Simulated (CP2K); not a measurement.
Runs of CP2K 2026.2 on Si2Ni. The structure is cubic, space group Fm-3m (No. 225). Conventional cell: a = 5.406 Å, b = 5.406 Å, c = 5.406 Å, α = 90.00°, β = 90.00°, γ = 90.00°. Ni (site symmetry m-3m) is surrounded by 8 Si at 2.34 Å. Around Si (site symmetry -43m) lie 4 Ni at 2.34 Å. 

| task | level | potentials or basis | fixed moment (μB) | cell | k mesh | EPS_DEFAULT | NGRIDS | pressure (GPa) | moment (μB) |
| --- | --- | --- | --- | --- | --- | --- | --- | --- | --- |
| single point | PBE | GTH_POTENTIALS Ni GTH-PBE-q18; POTENTIAL_UZH Si GTH-PBE-q4; DZVP-MOLOPT-SR-GTH, DZVP-MOLOPT-PBE-GTH basis | 0.0 | as given | 7 × 7 × 7 | 1.0E-9 | 5 | (a) | 0.00 |
| single point | PBE | GTH_POTENTIALS Ni GTH-PBE-q18; POTENTIAL_UZH Si GTH-PBE-q4; DZVP-MOLOPT-SR-GTH, DZVP-MOLOPT-PBE-GTH basis | 1.0 | as given | 7 × 7 × 7 | 1.0E-9 | 5 | 15.3 | 2.00 |
| single point | PBEsol | GTH_POTENTIALS Ni GTH-PBE-q18; POTENTIAL_UZH Si GTH-PBE-q4; TZVP-MOLOPT-SR-GTH, TZVP-MOLOPT-PBE-GTH basis | - | as given | 9 × 9 × 9 | 1.0E-10 | 5 | 0.4 | 0.00 |
| single point | PBEsol | GTH_POTENTIALS Ni GTH-PBE-q18; POTENTIAL_UZH Si GTH-PBE-q4; TZVP-MOLOPT-SR-GTH, TZVP-MOLOPT-PBE-GTH basis | - | atoms moved at random, drawn with an rms of 0.05 Å | 9 × 9 × 9 | 1.0E-10 | 4 | 0.6 | 0.00 |

Alike in all rows: spin collinear, ferromagnetic start; smearing fermi-dirac 0.05 eV.

Q: Fill in the values left out.

A: (a) 3.0.

Caveats: the basis of atomic orbitals isn't converged, which shifts pressures, moduli and gaps; the potentials were made for another functional, which shifts forces and pressure (some runs).

Wall-clock times with 3 atoms in the input: PBE single point (2 runs), 85 s to 1.7 min each on one thread of Arm Neoverse V2; PBEsol single point (2 runs), 2.8 to 4.6 min each on one thread of Arm Neoverse V1. Launch command: `OMP_NUM_THREADS=1 cp2k.psmp -i si2ni_scf.inp -o si2ni_scf.out`. The times give a sense of scale, and aren't a controlled comparison. The hosts were shared, so the times are rough.
